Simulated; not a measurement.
YCu:

```
CELL_PARAMETERS angstrom
3.45812 0.00000 0.00000
0.00000 3.45812 0.00000
0.00000 0.00000 3.45812
ATOMIC_POSITIONS crystal
Y 0.00000 0.00000 0.00000
Cu 0.50000 0.50000 0.50000
```

The cell comes from a database or a generator and needn't be the stable form of this composition.

| Item | Value |
| --- | --- |
| Program | unnamed code |
| Task | relaxation of cell and atoms |
| Functional | PBEsol |
| Potentials or basis | all-electron LAPW, relativistic spinors |
| Basis error allowed | 0.001 eV/atom |
| k mesh | 6 × 6 × 6 |
| Occupations | fermi-dirac, width 0.05 eV |
| Spin | spin-orbit coupling, no magnetisation |

At the start: volume 20.68 Å³/atom.

Problem. How do energy, volume and symmetry change on relaxing?

Solution. Over 5 steps the energy falls by 3.4 meV/atom and the volume is 20.14 Å³/atom (-2.6 %); space group Pm-3m (No. 221, to 0.05 Å).

The path:
```tsv
step	energy change (eV)	largest force (eV/Å)	volume (Å³)
1	0.0000	0.0000	41.35
2	-0.0038	0.0000	39.60
3	-0.0067	0.0000	40.31
4	-0.0067	0.0000	40.28
5	-0.0067	0.0000	40.28
```

Final structure:
```
Y Cu
1.0
     3.42796    0.00000    0.00000
     0.00000    3.42796    0.00000
     0.00000    0.00000    3.42796
Y Cu
1 1
Direct
  0.00000 0.00000 0.00000
  0.50000 0.50000 0.50000
```

Caveat: the k mesh is thin for a metal, which can move the energy by tens of meV per atom.

Run time: the PBEsol cell relaxation with spin-orbit coupling behind this (2 atoms in its input) needed 2.9 min on one thread of Arm Neoverse V1, with a peak memory of 0.42 GiB. Command: `dft run input.yaml --threads 1 --pin off --max-ram 3072MiB --backend cpu --events-out ev --progress --plain --runs-dir out`. The host was shared, and the program was a development build.
